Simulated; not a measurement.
# SrHfN2 (R-3m): zero-pressure volume and bulk modulus with r²SCAN + rVV10

The task here is to estimate one member of a computed series from the others.

Method: DFT r²SCAN + rVV10, scalar-relativistic, plane waves, PAW.

**Starting point**

Symmetry: R-3m, No. 166, trigonal system. The conventional cell has a = 3.358 Å, b = 3.358 Å, c = 17.757 Å, α = 90.00°, β = 90.00°, γ = 120.00°. Around Hf (site symmetry -3m) lie 6 N at 2.27 Å. N (site symmetry 3m) is surrounded by 3 Hf at 2.27 Å and 3 Sr at 2.63 Å. Around Sr (site symmetry -3m) lie 6 N at 2.63 Å.

As a file:

```cif
data_structure
_symmetry_space_group_name_H-M 'P 1'
_symmetry_Int_Tables_number 1
_cell_length_a 6.2282
_cell_length_b 6.2282
_cell_length_c 6.2282
_cell_angle_alpha 31.275
_cell_angle_beta 31.275
_cell_angle_gamma 31.275
_cell_volume 57.79
loop_
_atom_site_label
_atom_site_type_symbol
_atom_site_fract_x
_atom_site_fract_y
_atom_site_fract_z
_atom_site_occupancy
Hf1 Hf 0.50000 0.50000 0.50000 1
N1 N 0.23301 0.23301 0.23301 1
N2 N 0.76699 0.76699 0.76699 1
Sr1 Sr 0.00000 0.00000 0.00000 1
```

An earlier run at PBE left this cell at 14.447 Å³/atom and 0.18 GPa (8×8×8 mesh), gap on the mesh 0.32 eV.

The first run:

Input file input.yaml:

```yaml
crystal:
  lattice:
    - [1.6788106462, 0.9692617785, 5.9188741055]
    - [-1.6788106462, 0.9692617785, 5.9188741055]
    - [0.0, -1.938523557, 5.9188741055]
  atoms:
    - { symbol: Hf, position: [0.5, 0.5, 0.5] }
    - { symbol: "N", position: [0.2330058602, 0.2330058602, 0.2330058602] }
    - { symbol: "N", position: [0.7669941398, 0.7669941398, 0.7669941398] }
    - { symbol: Sr, position: [0.0, 0.0, 0.0] }
basis:
  ecutwfc: 500
  ecutrho_ratio: 4
kpoints:
  mp_grid: { grid: [8, 8, 8] }
hamiltonian:
  xc: r2scan
  dispersion: rvv10
scf:
  occupations: { method: gaussian, width: 0.05 }
output:
  forces: true
  stress: true
  eigenvalues: true
relax:
  f_tol: 0.02
  max_steps: 40
  cell: { stress_tol: 0.2, fix: [volume] }
```

Started as:

```console
$ dft run input.yaml --threads 4 --pin off --max-ram 8192MiB --backend cpu --events-out ev --progress --plain --runs-dir out
```

Among the steps run: At the given cell; Stepping to 14.122 Å³/atom; Stepping to 14.153 Å³/atom; Volume × 0.98 of the new zero; Volume × 1.02 of the new zero; Volume × 0.96 of the new zero; Volume × 1.04 of the new zero.

One table of the session follows, with a row left open; its other results are not shown here.

It belongs to the step «Energy and pressure against volume». 

```
volume (Å³/atom)  energy (meV/atom)  pressure (GPa)
          13.587              13.00            7.63
          13.870               3.14            3.61
          14.153               0.00            0.00
          14.436                  ?               ?
          14.719              11.30           -6.18
```

**Question.** Estimate the row for volume (Å³/atom) = 14.436.

Worked estimate for «energy (meV/atom)». A straight line through the neighbours (14.153, 0.00) and (14.719, 11.30) gives 0.00 + (11.30 − 0.00) × (14.436 − 14.153) / (14.719 − 14.153) = 5.65; a parabola fitted to 3 rows on both sides gives 2.72.

**Answer.** energy (meV/atom): 2.92; pressure (GPa): -3.25. In «energy (meV/atom)» the line misses by +2.73 and the parabola by -0.20.

Time and hardware: 8 of the runs behind this (inputs of 4 atoms) took 7.4 to 27 s of wall time each (median 27 s), on 4 threads of Arm Neoverse V1. Among them: PBE fixed-volume relaxation, 7.4 s. The hosts were shared, and the program was a development build.
